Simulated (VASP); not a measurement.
Runs of VASP 6.6.1 on TiPbO3. It takes space group Pm-3m (No. 221, cubic). Conventional cell: a = 3.969 Å, b = 3.969 Å, c = 3.969 Å, α = 90.00°, β = 90.00°, γ = 90.00°. Around Pb (site symmetry m-3m) lie 12 O at 2.81 Å. Around Ti (site symmetry m-3m) lie 6 O at 1.98 Å. O (site symmetry 4/mmm) is surrounded by 2 Ti at 1.98 Å. Measurements of this composition are mostly on another form, of space group No. 99.

```tsv
task	level	potentials or basis	spin	U	fixed moment (μB)	cell	k mesh	cutoff (eV)	smearing	optimiser	other keys	gap on the mesh (eV)	pressure (GPa)	moment (μB)
relaxation of cell and atoms	revPBE	VASP PAW PBE potentials, release 54 (Pb, Ti, O)	collinear, ferromagnetic start	-	1	relaxed from: volume scaled by 0.8	7 × 7 × 7	580	gaussian 0.1 eV	LBFGS	-	-	0.0	1.00
electric field gradients	BLYP+D3	VASP PAW PBE potentials, release 64 (Pb_d, Ti_sv, O_s)	off	-	-	as given	7 × 7 × 7	400	gaussian 0.01 eV	-	-	1.84	2.8	-
single point	PBEsol	VASP PAW PBE potentials, release 64 (Pb_d, Ti_sv, O)	off	-	-	cell strained at random at fixed volume	7 × 7 × 7	520	fermi-dirac 0.05 eV	-	ISYM = 1; NBANDS = 34	1.69	-6.2	-
band structure	RPBE+D3+U	VASP PAW PBE potentials, release 54 (Pb_d, Ti_sv, O)	non-collinear, ferromagnetic start	Ti d U = 4.5 eV	-	cell strained at random at fixed volume	5 × 5 × 5	520	fermi-dirac 0.02 eV	-	-	-	-	0.00
single point	revTPSS+D3(BJ)	VASP PAW PBE potentials, release 64 (Pb_d, Ti_sv, O_s)	off	-	-	volume scaled by 0.88	7 × 7 × 7	400	fermi-dirac 0.1 eV	-	-	(a)	22.8	-
```

Q: Estimate the missing entries.

A: (a) 1.68.

Caveats: the PAW data sets were made with another functional, which shifts forces and pressure a little; spin-orbit coupling is left out, which as a rule narrows the gap of such compounds by several tenths of an eV (some runs); an odd mesh through Γ misses points on the zone boundary, where band edges often lie (some runs); the total moment is fixed, so each spin has its own Fermi level (some runs); spin-orbit coupling is left out, which moves the levels of the heavy elements (some runs).

A k mesh can miss the band edges, and the runs leave out spin-orbit coupling on Pb.

The runs don't all hold the same shells in valence.

Timing: 5 timed runs behind this (inputs of 5 atoms) took 38 s to 7.8 min of wall time each (median 2.8 min), on one MPI rank of AMD EPYC 9R45 (Zen 5). Among them: revTPSS+D3(BJ) single point, 88 s; revPBE cell relaxation, 2.8 min; PBEsol single point, 3.1 min; RPBE+D3+U band structure, 7.8 min. Launch command of the longest: `mpirun -np 1 vasp_ncl > vasp.out`. This isn't a like-for-like benchmark. The hosts were shared with other jobs.
